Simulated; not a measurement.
A plane-wave DFT run (scalar-relativistic PAW potentials unless the input names others): input and command.

```yaml
crystal:
  lattice:
    - [-2.03, -2.03, 0.0]
    - [2.03, -2.03, 0.0]
    - [-0.338198, 0.0, 12.18]
  atoms:
    - { symbol: W, position: [-0.076356945, 0.076356945, 0.91665] }
    - { symbol: W, position: [0.4930597217, 0.5069402783, 0.0833166667] }
    - { symbol: W, position: [-0.0208236117, 0.0208236117, 0.2499833333] }
    - { symbol: W, position: [0.465293055, 0.534706945, 0.41665] }
    - { symbol: W, position: [-0.0485902783, 0.0485902783, 0.5833166667] }
    - { symbol: W, position: [0.4375263883, 0.5624736117, 0.7499833333] }
basis:
  ecutwfc: 420
kpoints:
  mp_grid: { grid: [16, 16, 4] }
hamiltonian:
  xc: pbesol
scf:
  occupations: { method: gaussian, width: 0.15 }
  max_iter: 100
output:
  forces: true
  eigenvalues: true
  stress: true
ecutwfc: 0.3
```

```bash
dft run input.yaml --threads 2 --pin off --max-ram 5120MiB --backend cpu --events-out ev --progress --plain --runs-dir out
```

What is wrong with this input?

The program refuses it, because of a keyword of another program (ecutwfc: not typed → 0.3). Without that key it is accepted.

Abridged log:
```
Error: YAML parse error: error: line 26 column 1: unknown field `ecutwfc`, expected one of crystal, accuracy, basis, kpoints, hamiltonian, magnetization, projection, total_charge, correlation, batch, efield, external_charges, scf, relax, neb, saddle, md, ramp, phonons, dielectric, real_time, elastic, magnetic_configurations, gw, evaluate, workflow, output, checkpoint, execution
  --> <input>:26:1
   |
24 |   eigenvalues: true
25 |   stress: true
26 | ecutwfc: 0.3
   | ^ unknown field `ecutwfc`, expected one of crystal, accuracy, basis, kpoints, hamiltonian, magnetization, projection, total_charge, correlation, batch, efield, external_charges, scf, relax, neb, saddle, md, ramp, phonons, dielectric, real_time, elastic, magnetic_configurations, gw, evaluate, workflow, output, checkpoint, execution
```